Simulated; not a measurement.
The system is CaCl2 (Hydrophilite).

```
CELL_PARAMETERS angstrom
6.24000 0.00000 0.00000
0.00000 6.43000 0.00000
0.00000 0.00000 4.20000
ATOMIC_POSITIONS crystal
Ca 0.50000 0.50000 0.50000
Ca 0.00000 0.00000 0.00000
Cl 0.22500 0.82500 0.50000
Cl 0.77500 0.17500 0.50000
Cl 0.72500 0.67500 0.00000
Cl 0.27500 0.32500 0.00000
```

A run of the program on this cell left the log below. Logs are shortened: lines on timing, memory, paths and dates and some standing lists are left out, and cuts for length are marked.

```text
Warning: RAYON_NUM_THREADS=2 ignored (pool sized by the plan → 2); use --threads N
Engine: dft, x86_64-unknown-linux-gnu
Pseudopotentials: kind: paw
Pseudopotential: Ca, paw, valence charge 10, recommended cutoff 420 eV (normal), Ca.paw
Pseudopotential: Cl, paw, valence charge 7, recommended cutoff 420 eV (normal), Cl.paw
Functional definition: SPW92
  exchange = slater_x
  correlation = pw_c
Crystal: 6 atoms, lattice volume = 168.517 Å³
Basis set: ecut = 420 eV, 3295 PW (Γ)
Bands: 30, of which v1, the nominal top of the filled ones, is band 24 counted from 1 (23 counted from 0)
Symmetry: 8 space group operations
Space group: Pnnm (ITA 58), of the structure as read, at distance tolerance 5.5e-5 Å
k-points: 36 of 120
Non-local potential: Ca, projectors of the file, l = 0: 3, l = 1: 2, l = 2: 2
Non-local potential: Cl, projectors of the file, l = 0: 2, l = 1: 2, l = 2: 2
PAW form: soft (Blöchl's): semilocal exchange-correlation on the pseudo side does not see the compensation charge
PAW frozen core: Ca, regenerated for the run's functional, and the local potential with it (the file was generated under x = pbe(κ = 0.804, μ = 0.2195149727645171), c = pbe(β = 0.06672455060314922))
PAW frozen core: Cl, regenerated for the run's functional, and the local potential with it (the file was generated under x = pbe(κ = 0.804, μ = 0.2195149727645171), c = pbe(β = 0.06672455060314922))
PAW one-centre angular grid: Ca, 110 points (default); XC on 64 Gauss nodes
PAW one-centre angular grid: Cl, 110 points (default); XC on 64 Gauss nodes
Initial density: superposition of atomic densities (neutral atoms: chi_scale 0, normalization atom), corrected by the library's trained network
Initial wavefunctions: pseudopotential atomic-orbital guess
Functional: x = slater, c = lda
SCF iter   1: F=—  HF=-7735.919452 eV  |F-HF|=—  |Δ(HF+E_count)|=         —  Δρ=6.10e-3  dr2=6.81e-2  ethr=1.77e-3  ⟨swp⟩=10.3  Hψ=6313  notcnv=0
[... 123 lines left out ...]
  E_vpaw       = -124.927153  (= ΣTr[D̂ρ^β])
  E_aug_tail   = 0.000386  (compensation charges beyond the density's cutoff)
  E_ewald      = -2581.134255
  E_core_change = 1.328298  (= ΣΔE_core)
  E_smearing   = -0.000000  (= −TS)
  E_closure    = -0.000000  (closes the sum)
  Σ components = -7736.034549   (vs F -7736.034549, Δ=0.00e0)
--- Forces (eV/Å), atoms counted from 1 ---
  atom   1  Ca     0.00000000     0.00000000     0.00000000
  atom   2  Ca     0.00000000     0.00000000     0.00000000
  atom   3  Cl    -0.00143264    -0.00036830     0.00000000
  atom   4  Cl     0.00143264     0.00036830     0.00000000
  atom   5  Cl    -0.00143264     0.00036830     0.00000000
  atom   6  Cl     0.00143264    -0.00036830     0.00000000
  max |Σ_I F_I| component: 0.00e0 eV/Å
--- Stress (GPa, compression-positive) ---
        0.009294       0.000000       0.000000
        0.000000       0.008523       0.000000
        0.000000       0.000000       0.029335
  P = ⅓ Tr σ = 0.0157 GPa (0.157 kbar)
--- Band table (eV; the first three rows and the last of 36) ---
  k-point 0: bands = ["-35.4029", "-35.4005", "-16.7864", "-16.7845", "-16.7060", "-16.7054", "-16.6890", "-16.6794", "-10.9286", "-10.4507", "-10.2359", "-10.1997", "-0.6534", "0.1402", "0.3194", "0.5842", "0.9710", "1.0673", "1.0684", "1.2417", "1.8695", "2.0732", "2.2121", "2.2339", "7.4062", "7.7460", "8.1926", "8.4254", "8.7123", "8.7747"]
  k-point 1: bands = ["-35.4016", "-35.3995", "-16.7726", "-16.7724", "-16.7253", "-16.7178", "-16.7047", "-16.7039", "-10.8315", "-10.4131", "-10.2605", "-10.2292", "-0.4945", "0.2700", "0.3754", "0.4783", "0.8017", "0.9110", "1.1162", "1.3454", "1.4354", "1.9787", "2.0756", "2.1226", "7.7923", "8.2231", "8.3155", "8.4863", "8.6279", "8.6907"]
  k-point 2: bands = ["-35.3987", "-35.3975", "-16.7960", "-16.7927", "-16.7470", "-16.7443", "-16.7036", "-16.7003", "-10.6113", "-10.3638", "-10.3083", "-10.2902", "-0.1136", "0.3426", "0.4351", "0.4604", "0.6772", "0.6867", "0.8132", "1.2426", "1.2663", "1.6676", "1.8562", "1.8649", "8.3389", "8.4443", "8.4520", "8.6592", "9.0543", "9.0701"]
  k-point 35: bands = ["-35.3969", "-35.3969", "-16.8308", "-16.8308", "-16.7309", "-16.7309", "-16.7018", "-16.7018", "-10.4088", "-10.4088", "-10.3339", "-10.3339", "-0.2712", "-0.2712", "0.1140", "0.1140", "0.9574", "0.9574", "1.1486", "1.1486", "1.7959", "1.7959", "1.9357", "1.9357", "8.1351", "8.1351", "8.5720", "8.5720", "9.3365", "9.3365"]
--- Relaxed structure (8 steps of the walk, 7 accepted, 1 SCFs on fresh bases) ---
  F+E_penalty+E_count = -7736.03454937 eV   max|allowed force component| = 1.433e-3 eV/Å   (the final SCF, on the basis selected at the relaxed cell)
  cell:  # Å, volume = 153.6257 Å³
    - [6.02297441890894, 0.0, 0.0]
    - [0.0, 6.307628234102382, 0.0]
    - [0.0, 0.0, 4.043771832586588]
  atoms:
    - { symbol: Ca, position: [0.5, 0.5, 0.5] }
    - { symbol: Ca, position: [2.780005570475653e-19, 8.430810050431599e-20, 0.0] }
    - { symbol: Cl, position: [0.2425959263188345, 0.8462541550831361, 0.5] }
    - { symbol: Cl, position: [0.7574040736811654, 0.15374584491686363, 0.5] }
    - { symbol: Cl, position: [0.7425959263188345, 0.6537458449168638, 0.0] }
    - { symbol: Cl, position: [0.2574040736811656, 0.3462541550831364, 0.0] }
```

**Question.** Write the input and the command behind it.

**Answer.** Relaxation of cell and atoms with LDA, no spin polarisation. The files as run (others can give the same):

input.yaml
```yaml
crystal:
  lattice:
    - [6.24, 0.0, 0.0]
    - [0.0, 6.43, 0.0]
    - [0.0, 0.0, 4.2]
  atoms:
    - { symbol: Ca, position: [0.5, 0.5, 0.5] }
    - { symbol: Ca, position: [0.0, 0.0, 0.0] }
    - { symbol: Cl, position: [0.225, 0.825, 0.5] }
    - { symbol: Cl, position: [0.775, 0.175, 0.5] }
    - { symbol: Cl, position: [0.725, 0.675, 0.0] }
    - { symbol: Cl, position: [0.275, 0.325, 0.0] }
hamiltonian:
  xc: lda
  pseudopotentials: { kind: paw }
kpoints:
  mp_grid: { grid: [5, 4, 6] }
scf:
  occupations: { method: fermi_dirac, width: 0.05 }
output:
  forces: true
  stress: true
  eigenvalues: true
relax:
  f_tol: 0.01
  max_steps: 40
  cell: { stress_tol: 0.05 }
```

Potentials or basis: built-in PAW.
Launch:
```bash
$ dft run input.yaml --threads 2 --pin off --max-ram 5632MiB --backend cpu --events-out ev --progress --plain --runs-dir out
```

Caveat: odd divisions of the mesh miss points on the zone boundary, where band edges often lie, so the gap on the mesh can be too wide; the plane-wave basis is chosen anew once the cell has moved, so the energies of steps on either side of that aren't comparable; the PAW data sets come from PBE, with cores solved anew for the run's functional, which leaves a small shift of forces and pressure.

The LDA cell relaxation behind this (6 atoms in its input) took 2.6 min on 2 threads of Intel Xeon at 2.5 GHz (Skylake/Cascade Lake), with a peak memory of 0.5 GiB. The host was shared with other jobs. The program was a development build.
